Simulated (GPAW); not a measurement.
# PtS2 in GPAW: the effect of target pressure

Crystal: PtS2.

```xyz
3
Lattice="3.5432 0.0000 0.0000 -1.7716 3.0685 0.0000 0.0000 0.0000 5.0388" Properties=species:S:1:pos:R:3 pbc="T T T"
Pt    0.0000    0.0000    0.0000
S     1.7716    1.0228    3.8950
S     0.0000    2.0457    1.1438
```

Alike in all runs:

| Item | Value |
| --- | --- |
| Program | GPAW 26.7.0 |
| Task | relaxation of cell and atoms |
| Functional | PBEsol |
| Potentials or basis | PAW data sets generated in the run's folder for this functional |
| Cutoff | 600 eV |
| Basis | pw |
| k mesh | 6 × 6 × 4 |
| Occupations | fermi-dirac, width 0.05 eV |
| Spin | no spin polarisation |

Each run relaxes the cell or the atoms first.

```csv
target pressure,target pressure,relaxed volume (Å³/atom)
0 GPa,-,17.66
2 GPa,2 GPa,?
5 GPa,5 GPa,15.98
10 GPa,10 GPa,15.29
20 GPa,20 GPa,14.24
30 GPa,30 GPa,13.56
```

Q: What does the run with target pressure 2 GPa give?

A: Relaxed volume 16.67 Å³/atom.

Worked out: A parabola through the other rows of the relaxed volume, of slope -0.242 Å³/atom per GPa there, gives 16.97 Å³/atom, against the run's 16.67.

Caveats: the real-space grid changes only in steps as the cell moves; the volume moved by over 15 % at a fixed basis, so the end points are rough (some runs).

Runs at the PBE level aren't shown here.

Cost: 6 timed runs behind this (PBEsol cell relaxation; inputs of 3 atoms) needed 1.8 to 4 min of wall time each (median 2.4 min), on one thread of Intel Xeon 6975P-C (Granite Rapids). The hosts were shared with other jobs.
